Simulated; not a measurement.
**ZrH₂: course of a relaxation**

Method: DFT PBE, scalar-relativistic, plane waves, PAW. Settings: 420 eV cutoff, 16×16×16 k-mesh, Gaussian smearing of 0.10 eV, no spin polarisation.

What was changed: relaxed at 90 GPa.

Other phases may be more stable at this pressure.

Input:

```yaml
crystal:
  lattice:
    - [0.0, 2.1640053864, 2.1640053864]
    - [2.1640053864, 0.0, 2.1640053864]
    - [2.1640053864, 2.1640053864, 0.0]
  atoms:
    - { symbol: Zr, position: [0.0, 0.0, 0.0] }
    - { symbol: H, position: [0.75, 0.75, 0.75] }
    - { symbol: H, position: [0.25, 0.25, 0.25] }
basis:
  ecutwfc: 420
kpoints:
  mp_grid: { grid: [16, 16, 16] }
hamiltonian:
  xc: pbe
scf:
  occupations: { method: gaussian, width: 0.1 }
output:
  forces: true
  stress: true
  eigenvalues: true
relax:
  adjacent_minimum: "off"
  f_tol: 0.008
  max_steps: 50
  cell: { stress_tol: 0.08, p_target: 90.0 }
```

F is the free energy. Steps run on the plane waves of an earlier cell, but the last one, and at times one on the way, on a freshly chosen basis, so a repeated geometry can differ a little in energy. The relaxation lowers the enthalpy F + PV at the target pressure, so F itself can rise.

At step 2 F + PV rises: a step can overshoot before the optimiser corrects it.

Steps:

```csv
step,F − F(1) (eV),largest force component (eV/Å),V (Å³/atom),P (GPa)
1,0.0000,0.000,6.756,78.25
2,1.1091,0.000,6.153,121.60
3,0.2726,0.000,6.581,89.19
4,0.2929,0.000,6.569,90.00
5,0.2940,0.000,6.569,89.97
```

Relaxed structure:

```yaml
crystal:
  lattice:
    - [0.00000, 2.14386, 2.14386]
    - [2.14386, 0.00000, 2.14386]
    - [2.14386, 2.14386, 0.00000]
  atoms:
    - { symbol: Zr, position: [0.00000, 0.00000, 0.00000] }
    - { symbol: H, position: [0.75000, 0.75000, 0.75000] }
    - { symbol: H, position: [0.25000, 0.25000, 0.25000] }
```

The structure is cubic, space group Fm-3m (No. 225). The conventional cell has a = 4.288 Å, b = 4.288 Å, c = 4.288 Å, α = 90.00°, β = 90.00°, γ = 90.00°. Zr (site symmetry m-3m) is surrounded by 8 H at 1.86 Å. H (site symmetry -43m) has 4 Zr at 1.86 Å as nearest neighbours.

The run converged. The run took about 10 core-seconds.